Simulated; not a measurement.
# VAg3O4: a relaxation, part 2 of 2

Aim: relax the cell and atoms of VAg3O4.

DFT PBE+U, scalar-relativistic, plane waves, PAW. The steps go on from the part before.

## 3. Full relaxation

input.yaml reads:

```yaml
crystal:
  lattice:
    - [-2.48975, 2.48975, 4.86355]
    - [2.48975, -2.48975, 4.86355]
    - [2.48975, 2.48975, -4.86355]
  atoms:
    - { symbol: V, position: [0.0, 0.0, 0.0] }
    - { symbol: Ag, position: [0.5, 0.5, 0.0] }
    - { symbol: Ag, position: [0.25, 0.75, 0.5] }
    - { symbol: Ag, position: [0.75, 0.25, 0.5] }
    - { symbol: O, position: [0.0989, 0.7005, 0.0] }
    - { symbol: O, position: [0.2995, 0.2995, 0.3984] }
    - { symbol: O, position: [0.7005, 0.0989, 0.0] }
    - { symbol: O, position: [0.9011, 0.9011, 0.6016] }
basis:
  ecutwfc: 420
kpoints:
  mp_grid: { grid: [10, 10, 10] }
hamiltonian:
  xc: pbe
  hubbard: { sites: [{ species: V, l: d, u_eff: 3.25 }] }
scf:
  occupations: { method: gaussian, width: 0.02 }
output:
  forces: true
  stress: true
  eigenvalues: true
relax:
  adjacent_minimum: "off"
  f_tol: 0.005
  max_steps: 80
  cell: { stress_tol: 0.05 }
```

Command:

```sh
$ dft run input.yaml --threads 2 --pin off --max-ram 5120MiB --backend cpu --events-out ev --progress --plain --runs-dir out
```

The program printed:

```text
Warning: RAYON_NUM_THREADS=2 ignored (pool sized by the plan → 2); use --threads N
V: projections on atomic orbitals take those of the free atom [Ne] 3s2 3p6 3d3 4s2, of charge +0.00 (hamiltonian.pseudopotentials.projection_atoms); the dataset's partial waves leave at most 5.8e-7 of an orbital's norm unspanned inside its sphere
Ag: projections on atomic orbitals take those of the free atom [Ar 3d10] 4s2 4p6 4d10 5s1, of charge +0.00 (hamiltonian.pseudopotentials.projection_atoms); the dataset's partial waves leave at most 1.2e-5 of an orbital's norm unspanned inside its sphere
O: projections on atomic orbitals take those of the free atom [He] 2s2 2p4, of charge +0.00 (hamiltonian.pseudopotentials.projection_atoms); the dataset's partial waves leave at most 1.9e-8 of an orbital's norm unspanned inside its sphere
Engine: dft, x86_64-unknown-linux-gnu
Pseudopotentials: kind: paw
Pseudopotential: V, paw, valence charge 13, recommended cutoff 420 eV (normal), V.paw
Pseudopotential: Ag, paw, valence charge 19, recommended cutoff 420 eV (normal), Ag.paw
Pseudopotential: O, paw, valence charge 6, recommended cutoff 420 eV (normal), O.paw
Functional definition: PBE
  parameter kappa = 0.804
  parameter beta = 0.06672455060314922
  exchange = pbe_x(kappa = kappa, mu = beta*pi^2/3)
  correlation = pbe_c(beta = beta)
Crystal: 8 atoms, lattice volume = 120.594 Å³
Basis set: ecut = 420 eV, 2373 PW (Γ), exchange–correlation on 90×90×90 points (8 copies of the dense FFT grid, shifted against one another)
Bands: 57, of which v1, the nominal top of the filled ones, is band 47 counted from 1 (46 counted from 0)
Symmetry: 8 space group operations
Space group: I-42m (ITA 121), of the structure as read, at distance tolerance 4.9e-5 Å
k-points: 102 of 1000 (time reversal used)
Non-local potential: V, projectors of the file, l = 0: 3, l = 1: 2, l = 2: 3, l = 3: 1
Non-local potential: Ag, projectors of the file, l = 0: 3, l = 1: 2, l = 2: 2, l = 3: 1
Non-local potential: O, projectors of the file, l = 0: 2, l = 1: 2, l = 2: 1
PAW form: soft (Blöchl's): semilocal exchange-correlation on the pseudo side does not see the compensation charge
PAW one-centre angular grid: V, 590 points (default); XC on 64 Gauss nodes
PAW one-centre angular grid: Ag, 590 points (default); XC on 64 Gauss nodes
PAW one-centre angular grid: O, 110 points (default); XC on 64 Gauss nodes
Initial density: superposition of atomic densities (chi_scale 0.1, normalization cell, long waves of neutral atoms under a Hubbard term (reshape's long-wave potential 0.06 eV rms, cloud 2.19 Å wide))
Initial wavefunctions: pseudopotential atomic-orbital guess
Functional: x = pbe(κ = 0.804, μ = 0.2195149727645171), c = pbe(β = 0.06672455060314922)
SCF iter   1: F=—  HF=-27949.849037 eV  |F-HF|=—  |Δ(HF+E_count)|=         —  Δρ=6.36e-2  dr2=4.08e0  ethr=3.10e-3  ⟨swp⟩=4.9  Hψ=17282  notcnv=0  defer=27
preconditioner: auto → Resta (q_TF=auto, 2.617 Å⁻¹)  ε∞=8.6  [insulator: Δε(μ)=1.113 eV  Ē_g=9.649 eV  σ=0.020 eV  W_gap=1.00  n_scr=36 (ndim 8)  ℏωp=26.6 eV  f_vac=0.016  D(μ)=0.00/eV (n_scr^D=0)  ε∞_Penn≈8.6]
SCF iter   2: F=—  HF=-27948.869865 eV  |F-HF|=—  |Δ(HF+E_count)|=   9.79e-1  Δρ=2.49e-2  dr2=6.30e-1  ethr=3.10e-3  ⟨swp⟩=2.5  Hψ=10711  notcnv=0  defer=214
SCF iter   3: F=—  HF=-27948.870851 eV  |F-HF|=—  |Δ(HF+E_count)|=   9.85e-4  Δρ=1.63e-2  dr2=2.86e-1  ethr=6.71e-4  ⟨swp⟩=2.8  Hψ=9633  notcnv=0  defer=214
SCF iter   4: F=—  HF=-27948.875487 eV  |F-HF|=—  |Δ(HF+E_count)|=   4.64e-3  Δρ=1.13e-2  dr2=1.50e-1  ethr=3.04e-4  ⟨swp⟩=2.2  Hψ=9899  notcnv=0  defer=214
SCF iter   5: F=—  HF=-27948.870688 eV  |F-HF|=—  |Δ(HF+E_count)|=   4.80e-3  Δρ=3.06e-3  dr2=1.25e-2  ethr=1.60e-4  ⟨swp⟩=2.0  Hψ=6406  notcnv=0  defer=214
SCF iter   6: F=—  HF=-27948.875918 eV  |F-HF|=—  |Δ(HF+E_count)|=   5.23e-3  Δρ=1.18e-3  dr2=1.41e-3  ethr=1.33e-5  ⟨swp⟩=2.0  Hψ=9173  notcnv=0  defer=214
SCF iter   7: F=—  HF=-27948.877221 eV  |F-HF|=—  |Δ(HF+E_count)|=   1.30e-3  Δρ=3.18e-4  dr2=1.46e-4  ethr=1.50e-6  ⟨swp⟩=2.0  Hψ=9170  notcnv=0  defer=214
SCF iter   8: F=—  HF=-27948.877359 eV  |F-HF|=—  |Δ(HF+E_count)|=   1.38e-4  Δρ=4.70e-5  dr2=2.42e-6  ethr=1.55e-7  ⟨swp⟩=2.0  Hψ=8483  notcnv=0  defer=214
SCF iter   9: F=—  HF=-27948.877323 eV  |F-HF|=—  |Δ(HF+E_count)|=   3.55e-5  Δρ=2.80e-5  dr2=9.34e-7  ethr=2.57e-9  ⟨swp⟩=2.0  Hψ=10197  notcnv=0  defer=214
SCF iter  10: F=—  HF=-27948.877323 eV  |F-HF|=—  |Δ(HF+E_count)|=   2.13e-7  Δρ=9.98e-6  dr2=1.12e-7  ethr=9.94e-10  ⟨swp⟩=2.0  Hψ=9986  notcnv=0  defer=214
SCF iter  11: F=-27948.877323 eV  HF=-27948.877323 eV  |F-HF|=6.81e-9  |Δ(HF+E_count)|=   5.04e-8  Δρ=4.27e-6  dr2=2.75e-8  ethr=1.06e-10  ⟨swp⟩=9.7  Hψ=19492  notcnv=0
SCF 1 converged in 11 iterations: F = -27948.877323 eV  dr2 = 2.75e-8
relax step   1: F+E_penalty+E_count = -27948.87732342 eV  Δ(F+E_penalty+E_count) = +0.000e0 eV  max|allowed force component| = 5.641e-1 eV/Å  Δτ_max = 0.0000 Å  P = +5.847 GPa  Ω = 120.594 Å³  (11 SCF iters, dr2 threshold 1.00e-7 eV, accepted)
Crystal: 8 atoms, lattice volume = 125.170 Å³
Basis set: ecut = 420 eV, 2429 PW (Γ), exchange–correlation on 90×90×90 points (8 copies of the dense FFT grid, shifted against one another)
Initial density: handed on by an earlier stage of this run
Initial wavefunctions: those handed on with the density
iter 1 solved again at ethr=1.55e-5 eV; its pass at ethr=3.10e-3 eV (dr2=1.45e-2 eV) is discarded
SCF iter   1: F=—  HF=-27948.965481 eV  |F-HF|=—  |Δ(HF+E_count)|=         —  Δρ=3.77e-3  dr2=1.45e-2  ethr=1.55e-5  ⟨swp⟩=2.6  Hψ=22908  notcnv=0
preconditioner: auto → Resta (q_TF=auto, 2.601 Å⁻¹)  ε∞=9.6  [insulator: Δε(μ)=0.553 eV  Ē_g=8.918 eV  σ=0.020 eV  W_gap=1.00  n_scr=36 (ndim 8)  ℏωp=26.1 eV  f_vac=0.095  D(μ)=0.00/eV (n_scr^D=0)  ε∞_Penn≈9.6]
SCF iter   2: F=—  HF=-27948.962244 eV  |F-HF|=—  |Δ(HF+E_count)|=   3.24e-3  Δρ=1.26e-3  dr2=1.75e-3  ethr=1.54e-5  ⟨swp⟩=2.0  Hψ=9996  notcnv=0
SCF iter   3: F=—  HF=-27948.962145 eV  |F-HF|=—  |Δ(HF+E_count)|=   9.85e-5  Δρ=7.61e-4  dr2=6.14e-4  ethr=1.86e-6  ⟨swp⟩=2.0  Hψ=8727  notcnv=0
SCF iter   4: F=—  HF=-27948.962109 eV  |F-HF|=—  |Δ(HF+E_count)|=   3.62e-5  Δρ=4.83e-4  dr2=3.60e-4  ethr=6.53e-7  ⟨swp⟩=2.0  Hψ=9939  notcnv=0
SCF iter   5: F=—  HF=-27948.962127 eV  |F-HF|=—  |Δ(HF+E_count)|=   1.82e-5  Δρ=1.70e-4  dr2=4.82e-5  ethr=3.83e-7  ⟨swp⟩=1.0  Hψ=5814  notcnv=0
SCF iter   6: F=—  HF=-27948.962163 eV  |F-HF|=—  |Δ(HF+E_count)|=   3.55e-5  Δρ=8.15e-5  dr2=7.59e-6  ethr=5.12e-8  ⟨swp⟩=2.0  Hψ=8369  notcnv=0
SCF iter   7: F=-27948.962170 eV  HF=-27948.962170 eV  |F-HF|=6.32e-7  |Δ(HF+E_count)|=   6.96e-6  Δρ=2.11e-5  dr2=6.68e-7  ethr=8.51e-10  ⟨swp⟩=3.9  Hψ=23620  notcnv=0
SCF 2 converged in 7 iterations: F = -27948.962170 eV  dr2 = 6.68e-7
relax step   2: F+E_penalty+E_count = -27948.96217031 eV  Δ(F+E_penalty+E_count) = -8.485e-2 eV  max|allowed force component| = 2.461e-1 eV/Å  Δτ_max = 0.0027 Å  P = +1.422 GPa  Ω = 125.170 Å³  energy of the carried Pulay correction = -1.211e-2 eV  (7 SCF iters, dr2 threshold 8.00e-7 eV, accepted)
Crystal: 8 atoms, lattice volume = 126.081 Å³
Basis set: ecut = 420 eV, 2445 PW (Γ), exchange–correlation on 90×90×90 points (8 copies of the dense FFT grid, shifted against one another)
iter 1 solved again at ethr=1.95e-6 eV; its pass at ethr=3.10e-3 eV (dr2=1.84e-3 eV) is discarded
SCF iter   1: F=—  HF=-27948.970632 eV  |F-HF|=—  |Δ(HF+E_count)|=         —  Δρ=1.12e-3  dr2=1.61e-3  ethr=1.95e-6  ⟨swp⟩=2.0  Hψ=23753  notcnv=0
preconditioner: auto → Resta (q_TF=auto, 2.598 Å⁻¹)  ε∞=9.7  [insulator: Δε(μ)=0.559 eV  Ē_g=8.837 eV  σ=0.020 eV  W_gap=1.00  n_scr=36 (ndim 8)  ℏωp=26.0 eV  f_vac=0.096  D(μ)=0.00/eV (n_scr^D=0)  ε∞_Penn≈9.7]
SCF iter   2: F=—  HF=-27948.970366 eV  |F-HF|=—  |Δ(HF+E_count)|=   2.66e-4  Δρ=3.88e-4  dr2=1.47e-4  ethr=1.71e-6  ⟨swp⟩=2.0  Hψ=9382  notcnv=0
SCF iter   3: F=—  HF=-27948.970318 eV  |F-HF|=—  |Δ(HF+E_count)|=   4.76e-5  Δρ=1.87e-4  dr2=5.26e-5  ethr=1.56e-7  ⟨swp⟩=2.4  Hψ=10356  notcnv=0
SCF iter   4: F=—  HF=-27948.970330 eV  |F-HF|=—  |Δ(HF+E_count)|=   1.17e-5  Δρ=2.34e-4  dr2=7.69e-5  ethr=5.60e-8  ⟨swp⟩=2.2  Hψ=7219  notcnv=0
SCF iter   5: F=—  HF=-27948.970322 eV  |F-HF|=—  |Δ(HF+E_count)|=   7.50e-6  Δρ=4.16e-5  dr2=2.31e-6  ethr=5.60e-8  ⟨swp⟩=2.4  Hψ=9606  notcnv=0
SCF iter   6: F=-27948.970325 eV  HF=-27948.970325 eV  |F-HF|=1.27e-7  |Δ(HF+E_count)|=   2.69e-6  Δρ=2.12e-5  dr2=7.52e-7  ethr=8.51e-10  ⟨swp⟩=5.1  Hψ=21496  notcnv=0
SCF 3 converged in 6 iterations: F = -27948.970325 eV  dr2 = 7.52e-7
relax step   3: F+E_penalty+E_count = -27948.97032511 eV  Δ(F+E_penalty+E_count) = -8.155e-3 eV  max|allowed force component| = 3.982e-2 eV/Å  Δτ_max = 0.0066 Å  P = +0.092 GPa  Ω = 126.081 Å³  energy of the carried Pulay correction = -1.447e-2 eV  (6 SCF iters, dr2 threshold 8.00e-7 eV, accepted)
[... 9 lines left out ...]
relax step   4: F+E_penalty+E_count = -27948.97067508 eV  Δ(F+E_penalty+E_count) = -3.500e-4 eV  max|allowed force component| = 3.654e-3 eV/Å  Δτ_max = 0.0018 Å  P = -0.014 GPa  Ω = 126.047 Å³  energy of the carried Pulay correction = -1.438e-2 eV  (5 SCF iters, dr2 threshold 9.91e-8 eV, accepted)
[... 13 lines left out ...]
relax step   5: F+E_penalty+E_count = -27948.98872876 eV  Δ(F+E_penalty+E_count) = -1.805e-2 eV  max|allowed force component| = 4.457e-3 eV/Å  Δτ_max = 0.0000 Å  P = +0.208 GPa  Ω = 126.047 Å³  stress off target by 2.67e-1 GPa  SCF on the basis re-selected at this cell (its energy is not comparable with the rows above)  (9 SCF iters)
[... 11 lines left out ...]
relax step   6: F+E_penalty+E_count = -27948.98828956 eV  Δ(F+E_penalty+E_count) = +4.392e-4 eV  max|allowed force component| = 1.526e-3 eV/Å  Δτ_max = 0.0008 Å  P = +0.044 GPa  Ω = 126.315 Å³  energy of the carried Pulay correction = -7.013e-4 eV  (5 SCF iters, dr2 threshold 1.78e-7 eV, accepted)
[... 10 lines left out ...]
relax step   7: F+E_penalty+E_count = -27948.98809150 eV  Δ(F+E_penalty+E_count) = +1.981e-4 eV  max|allowed force component| = 8.010e-5 eV/Å  Δτ_max = 0.0005 Å  P = -0.001 GPa  Ω = 126.399 Å³  energy of the carried Pulay correction = -9.242e-4 eV  (6 SCF iters, dr2 threshold 1.14e-8 eV, accepted)
iter 1 solved again at ethr=2.92e-7 eV; its pass at ethr=3.10e-3 eV (dr2=2.75e-4 eV) is discarded
SCF iter   1: F=—  HF=-27948.988934 eV  |F-HF|=—  |Δ(HF+E_count)|=         —  Δρ=5.74e-5  dr2=1.84e-7  ethr=2.92e-7  ⟨swp⟩=3.0  Hψ=33166  notcnv=0
eigensolver tolerance schedule: the retry pair's looser diagonalisation over-reported the residual by 1495.50 of it (diagonalisation noise at 0.16 of the residual, at the tolerance the schedule requests for it); recorded, not acted on — ethr = c·dr2/N_el stays at c = 1.0e-1
preconditioner: auto → Resta (q_TF=auto, 2.597 Å⁻¹)  ε∞=9.7  [insulator: Δε(μ)=0.561 eV  Ē_g=8.814 eV  σ=0.020 eV  W_gap=1.00  n_scr=36 (ndim 8)  ℏωp=26.0 eV  f_vac=0.095  D(μ)=0.00/eV (n_scr^D=0)  ε∞_Penn≈9.7]
SCF iter   2: F=—  HF=-27948.989051 eV  |F-HF|=—  |Δ(HF+E_count)|=   1.17e-4  Δρ=2.90e-5  dr2=6.44e-8  ethr=1.95e-10  ⟨swp⟩=2.0  Hψ=8976  notcnv=0
SCF iter   3: F=—  HF=-27948.989066 eV  |F-HF|=—  |Δ(HF+E_count)|=   1.55e-5  Δρ=1.18e-5  dr2=4.76e-8  ethr=6.85e-11  ⟨swp⟩=2.7  Hψ=9047  notcnv=0
SCF iter   4: F=—  HF=-27948.989069 eV  |F-HF|=—  |Δ(HF+E_count)|=   2.22e-6  Δρ=2.11e-6  dr2=2.94e-9  ethr=5.06e-11  ⟨swp⟩=2.3  Hψ=7940  notcnv=0
SCF iter   5: F=—  HF=-27948.989069 eV  |F-HF|=—  |Δ(HF+E_count)|=   4.15e-8  Δρ=3.74e-7  dr2=1.67e-10  ethr=3.13e-12  ⟨swp⟩=2.0  Hψ=9411  notcnv=0
SCF iter   6: F=-27948.989069 eV  HF=-27948.989069 eV  |F-HF|=4.37e-11  |Δ(HF+E_count)|=  3.93e-10  Δρ=1.28e-7  dr2=3.40e-11  ethr=1.00e-12  ⟨swp⟩=4.0  Hψ=18252  notcnv=0
SCF 8 converged in 6 iterations: F = -27948.989069 eV  dr2 = 3.40e-11
relax step   8: F+E_penalty+E_count = -27948.98906868 eV  Δ(F+E_penalty+E_count) = -9.772e-4 eV  max|allowed force component| = 3.664e-5 eV/Å  Δτ_max = 0.0000 Å  P = +0.004 GPa  Ω = 126.399 Å³  stress off target by 1.65e-2 GPa  SCF on the basis re-selected at this cell (its energy is not comparable with the rows above)  (6 SCF iters)
basis re-selected at this cell: Δ(F+E_penalty+E_count) = -9.772e-4 eV, ΔP = +0.005 GPa vs the last step (what re-selecting the basis moved, of the pressure what is left beyond the Pulay correction that the steps carried, after the strain that the cell walked since its last selection, with what the two solves' SCF thresholds leave and, on support functions, any second-order correction that the steps lacked; it is no measure of the basis error at this ecutwfc). This SCF's stress stands 1.65e-2 GPa from its target on what of the cell is left free (relax.cell.stress_tol is 5.00e-2 GPa) and its largest allowed force component is 3.66e-5 eV/Å (relax.f_tol is 5.00e-3 eV/Å): within both
SCF converged after 6 iterations
Free energy (F): -27948.989069 eV
Harris-Foulkes:  -27948.989069 eV  (|F-HF|=4.37e-11)
Internal energy: -27948.989069 eV  (E = F + TS)
E sigma→0 (E₀):  -27948.989069 eV
Fermi energy:    8.653318 eV
--- Per-component energies (eV) ---
  E_band       = -1349.001717
  E_kinetic    = 2613.602095
  E_local      = -11394.790886  (includes V_loc(G=0)·N_el)
  E_nonlocal   = 392.556039
  E_hartree    = 4927.423135
  E_xc         = -971.971537
  E_vxc        = -1235.148733  (∫ρ·V_xc dr)
  E_hubbard    = 3.574820  (on-site DFT+U / exact-exchange correction)
  E_vhub       = 1.820266  (the Hubbard potential's part of the band-sum identity)
  E_paw        = -13455.767322  (= ΣΔE_a)
  E_vpaw       = -1581.898133  (= ΣTr[D̂ρ^β])
  E_aug_tail   = 0.010955  (compensation charges beyond the density's cutoff)
  E_ewald      = -10063.626366
  E_smearing   = -0.000000  (= −TS)
  E_closure    = 0.000000  (closes the sum)
  Σ components = -27948.989069   (vs F -27948.989069, Δ=0.00e0)
--- Forces (eV/Å), atoms counted from 1 ---
  atom   1  V      0.00000000     0.00000000    -0.00000000
  atom   2  Ag     0.00000000     0.00000000     0.00000000
  atom   3  Ag     0.00000000     0.00000000    -0.00000000
  atom   4  Ag    -0.00000000    -0.00000000    -0.00000000
  atom   5  O     -0.00001134     0.00001134     0.00003664
  atom   6  O      0.00001134     0.00001134    -0.00003664
  atom   7  O      0.00001134    -0.00001134     0.00003664
  atom   8  O     -0.00001134    -0.00001134    -0.00003664
  max |Σ_I F_I| component: 8.59e-17 eV/Å
--- Stress (GPa, compression-positive) ---
       -0.002244       0.000000      -0.000000
        0.000000      -0.002244       0.000000
        0.000000       0.000000       0.016456
  P = ⅓ Tr σ = 0.0040 GPa (0.040 kbar)
--- Band table (eV; the first three rows and the last of 102) ---
  k-point 0: bands = ["-81.2575", "-81.2206", "-81.2202", "-56.7601", "-44.8580", "-44.7671", "-44.7671", "-44.7621", "-44.7621", "-44.7558", "-44.7558", "-44.7325", "-44.7315", "-30.6700", "-30.6659", "-30.6659", "-9.3177", "-8.7574", "-8.7460", "-8.7460", "3.6042", "3.7577", "3.7577", "3.8256", "3.8271", "4.1831", "4.3009", "4.9196", "4.9196", "5.0975", "5.5205", "5.5205", "6.1318", "6.3119", "6.3687", "6.4205", "6.4842", "6.4842", "6.5436", "6.6444", "7.0000", "7.0976", "7.1997", "7.1997", "7.5628", "7.5628", "8.1092", "8.9331", "10.5991", "11.0090", "12.4379", "12.4379", "12.6069", "14.2232", "15.3602", "15.7274", "15.7955"]
  k-point 1: bands = ["-81.2575", "-81.2206", "-81.2202", "-56.7601", "-44.8580", "-44.7671", "-44.7665", "-44.7625", "-44.7620", "-44.7559", "-44.7558", "-44.7325", "-44.7315", "-30.6701", "-30.6659", "-30.6659", "-9.3014", "-8.7582", "-8.7545", "-8.7514", "3.6544", "3.6968", "3.7707", "3.8364", "3.8610", "4.2195", "4.2860", "4.8629", "4.8762", "5.0276", "5.4732", "5.5525", "6.1410", "6.2603", "6.3217", "6.4030", "6.4096", "6.4574", "6.6257", "6.6749", "6.9839", "7.0723", "7.1692", "7.4020", "7.5181", "7.6164", "8.1526", "9.1000", "10.6688", "11.0135", "12.3600", "12.4502", "12.5794", "14.3909", "14.8067", "15.3088", "15.9280"]
  k-point 2: bands = ["-81.2575", "-81.2205", "-81.2202", "-56.7601", "-44.8580", "-44.7672", "-44.7650", "-44.7639", "-44.7618", "-44.7561", "-44.7560", "-44.7324", "-44.7316", "-30.6700", "-30.6660", "-30.6660", "-9.2588", "-8.7792", "-8.7655", "-8.7580", "3.5792", "3.7797", "3.8087", "3.8719", "3.9470", "4.2225", "4.3338", "4.6795", "4.7324", "4.9530", "5.3466", "5.4742", "6.1997", "6.2354", "6.2528", "6.3328", "6.4538", "6.5073", "6.5697", "6.6916", "6.9171", "7.1163", "7.1394", "7.5316", "7.6800", "7.7501", "8.1514", "9.5561", "10.8475", "11.0445", "12.2686", "12.4706", "12.5005", "14.1613", "14.5671", "14.7628", "15.9004"]
  k-point 101: bands = ["-81.2575", "-81.2206", "-81.2201", "-56.7602", "-44.8578", "-44.7678", "-44.7678", "-44.7615", "-44.7615", "-44.7557", "-44.7557", "-44.7327", "-44.7316", "-30.6701", "-30.6659", "-30.6659", "-9.2339", "-8.8343", "-8.7468", "-8.7468", "3.3618", "3.4180", "3.5735", "3.9545", "3.9545", "3.9573", "4.6097", "4.6097", "4.6628", "5.3341", "5.3341", "5.5465", "5.9793", "6.1444", "6.3990", "6.3990", "6.5722", "6.5903", "6.6927", "6.8328", "7.1637", "7.3019", "7.4070", "7.4070", "7.8413", "8.0438", "8.0438", "10.3432", "10.4608", "10.5994", "12.0185", "12.4279", "12.4279", "12.6155", "14.4954", "14.4954", "15.7093"]
Occupation matrices written to <dir>
--- Relaxed structure (6 steps of the walk, 6 accepted, 2 SCFs on fresh bases) ---
  F+E_penalty+E_count = -27948.98906868 eV   max|allowed force component| = 3.664e-5 eV/Å   (the final SCF, on the basis selected at the relaxed cell)
  cell:  # Å, volume = 126.3992 Å³
    - [-2.5213160024151895, 2.5213160024151895, 4.970839850507753]
    - [2.5213160024151895, -2.5213160024151895, 4.970839850507753]
    - [2.5213160024151895, 2.5213160024151895, -4.970839850507753]
  atoms:
    - { symbol: V, position: [-1.1907725300165519e-20, -3.3681039337428437e-20, -1.6329985527947205e-20] }
    - { symbol: Ag, position: [0.5, 0.5, -1.632998552794688e-20] }
    - { symbol: Ag, position: [0.25, 0.75, 0.5] }
    - { symbol: Ag, position: [0.75, 0.25, 0.5] }
    - { symbol: O, position: [0.09864779074757851, 0.6995885356540004, 0.0] }
    - { symbol: O, position: [0.3004114643459996, 0.3004114643459996, 0.3990592550935781] }
    - { symbol: O, position: [0.6995885356540004, 0.09864779074757851, 0.0] }
    - { symbol: O, position: [0.9013522092524214, 0.9013522092524214, 0.6009407449064219] }
```

It took 4 min on 2 threads of AMD EPYC 7B13 (Zen 3), shared host; peak memory 1.2 GiB.

The steps of the relaxation:

```csv
step,energy from step 1 (eV/cell),largest force component (eV/Å),pressure (GPa),volume (Å³)
1,0.0000,0.5641,5.85,120.59
2,-0.0848,0.2461,1.42,125.17
3,-0.0930,0.0398,0.09,126.08
4,-0.0934,0.0037,-0.01,126.05
5,-0.1114,0.0045,0.21,126.05
6,-0.1110,0.0015,0.04,126.31
7,-0.1108,0.0001,0.00,126.40
8,-0.1117,0.0000,0.00,126.40
```

Step 1 is the start. Steps 5, 8 each repeat the geometry before them on a plane-wave basis chosen anew, so the energy can jump there without any move.

Lengths and angles in the start's conventional setting:

|  | before | after | change |
| --- | --- | --- | --- |
| a (Å) | 4.979 | 5.043 | +1.3 % |
| b (Å) | 4.979 | 5.043 | +1.3 % |
| c (Å) | 9.727 | 9.942 | +2.2 % |
| volume (Å³/atom) | 15.07 | 15.80 | +4.8 % |
| shortest distance (Å) | 1.709 | 1.741 | +1.9 % |
| space group (0.01 Å) | I-42m | I-42m | same |

The run keeps the 8 symmetry operations of the start, so it could not have lowered the symmetry.

## 4. Summary of results

This closing draws on all 2 parts. Changes of volume or cell count from the first structure of part 1.

```
                   quantity                                                                      value
relaxed cell (conventional)  a = 5.043 Å, b = 5.043 Å, c = 9.942 Å, α = 90.00°, β = 90.00°, γ = 90.00°
       space group (0.01 Å)                                                            I-42m (No. 121)
                     volume                                                              15.80 Å³/atom
            gap on the mesh                                                                    0.56 eV
```

The cell grew by 4.8 % in volume on relaxing.
